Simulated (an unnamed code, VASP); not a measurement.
**HfB: VASP beside the unnamed code**

Contents of INCAR:

```
PREC = Accurate ; ENCUT = 600
EDIFF = 1E-6 ; ISMEAR = 0
SIGMA = 0.1 ; LREAL = False
LASPH = True ; NELM = 80
ALGO = Normal ; ISIF = 3
LWAVE = False ; LCHARG = False
GGA = PE ; IBRION = 2
NSW = 80 ; EDIFFG = -0.01
```

File KPOINTS:

```
Automatic mesh
0
Gamma
  14 14 14
```

The input POSCAR:

```
HfB
1.0
    0.0000000000      2.5805299664      2.5805299664
    2.5805299664      0.0000000000      2.5805299664
    2.5805299664      2.5805299664      0.0000000000
Hf B
1 1
Direct
    0.7500000000      0.7500000000      0.7500000000
    0.0000000000      0.0000000000      0.0000000000
```

Input for the unnamed code:

```yaml
crystal:
  lattice:
    - [0.0, 2.5805299664, 2.5805299664]
    - [2.5805299664, 0.0, 2.5805299664]
    - [2.5805299664, 2.5805299664, 0.0]
  atoms:
    - { symbol: Hf, position: [0.75, 0.75, 0.75] }
    - { symbol: B, position: [0.0, 0.0, 0.0] }
basis:
  ecutwfc: 420
kpoints:
  mp_grid: { grid: [14, 14, 14] }
hamiltonian:
  xc: pbe
scf:
  occupations: { method: gaussian, width: 0.1 }
output:
  forces: true
  stress: true
  eigenvalues: true
relax:
  adjacent_minimum: "off"
  f_tol: 0.01
  max_steps: 60
  cell: { stress_tol: 0.1 }
```

Alike in both runs: task relaxation of cell and atoms; functional PBE; k mesh 14 × 14 × 14; occupations gaussian, width 0.1 eV; no spin polarisation.

```csv
,VASP,unnamed code
version,VASP 6.6.1,unnamed code
potentials or method,"VASP PAW PBE potentials, release 64 (Hf_pv, B)","scalar-relativistic, plane waves, PAW"
plane-wave cutoff (eV),600,420
valence electrons in the cell,13,29
```

The unnamed code gave:

| Property | Result |
| --- | --- |
| gap on the k mesh at the Fermi level, each at its own relaxed structure (eV) | none |
| relaxed volume (Å³/atom) | 18.03 |
| relaxed cell length with the largest relative difference (Å) | 3.708 |
| energy change over the relaxation (meV/atom) | -13 |

Q: Which values does VASP return?

A: gap on the k mesh at the Fermi level, each at its own relaxed structure (eV): none; relaxed volume (Å³/atom): 18.02; relaxed cell length with the largest relative difference (Å): 3.707; energy change over the relaxation (meV/atom): -13.

A gap of «none» marks a metal or a gap that the smearing closes. The two sets of potentials don't hold the same shells in valence.

The runs have no spin-orbit coupling, so splittings on Hf are missing. Zero-point motion and thermal expansion aren't in these numbers. PBE usually gives volumes a little too large and moduli too small.
